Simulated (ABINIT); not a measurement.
Input of an ABINIT 10.8.3 (patched build) run:

File run.abi:

```
# Datasets: ground state, then fixed potential
ndtset 2

# Pseudopotentials
pp_dirpath "./"
pseudos "Ba.LDA_PW-JTH.xml, Si.LDA_PW-JTH.xml"

# Structure
acell 3*1.0 Angstrom
rprim
     4.0620253061     0.0000000000     0.0000000000
    -2.0310126531     3.5178171059     0.0000000000
     0.0000000000     0.0000000000     5.4091081100
ntypat 2
znucl 56 14
natom 3
typat 1 2 2
xred
     0.0000000000     0.0000000000     0.0000000000
     0.3333333333     0.6666666667     0.4357641500
     0.6666666667     0.3333333333     0.5642358500

# Plane-wave basis
ecut 15.0
pawecutdg 30.0

# Exchange and correlation
ixc 2

# Bands and occupations
occopt 3
tsmear 0.00183747

# SCF cycle
nstep 100

# Output
iomode 3
prtwf 0
prteig 0
prtebands 0
prtden1 1

# Dataset 1
kptopt1 1
ngkpt1 8 8 5
nshiftk1 1
shiftk1 0.0 0.0 0.0
nband1 13
tolvrs1 1.0e-9

# Dataset 2: bands along G-M-K-G-A-L-H-A
iscf2 -2
getden2 1
nband2 19
nbdbuf2 4
tolwfr2 1.0e-11
kptopt2 -7
ndivsm2 6
prteig2 1
kptbounds2
     0.0000000000     0.0000000000     0.0000000000
     0.5000000000     0.0000000000     0.0000000000
     0.3333333333     0.3333333333     0.0000000000
     0.0000000000     0.0000000000     0.0000000000
     0.0000000000     0.0000000000     0.5000000000
     0.5000000000     0.0000000000     0.5000000000
     0.3333333333     0.3333333333     0.5000000000
     0.0000000000     0.0000000000     0.5000000000
```

Potentials or basis: JTH PAW LDA v2.0.

The run is started by

```bash
$ abinit run.abi > log 2>&1
```

What does it give for the pressure?

-3.3 GPa.

Predict the largest force.

0.054 eV/Å.

Predict the band gap on the k mesh.

none (metal or under the smearing width).

Forces in eV/Å, atoms in the order of the input:
```
Ba   0.000  0.000  0.000
Si   0.000  0.000 -0.054
Si   0.000  0.000  0.054
```

Caveat: this set's barium file shifts pressures by 1.5 GPa and gaps by 0.1 eV against other sets; spin-orbit coupling is left out, which moves the levels of the heavy elements.

Cost: the LDA-PZ band structure behind this (3 atoms in its input) took 50 s of wall time on one thread of Arm Neoverse V2. The host was shared with other jobs, which can slow a run.
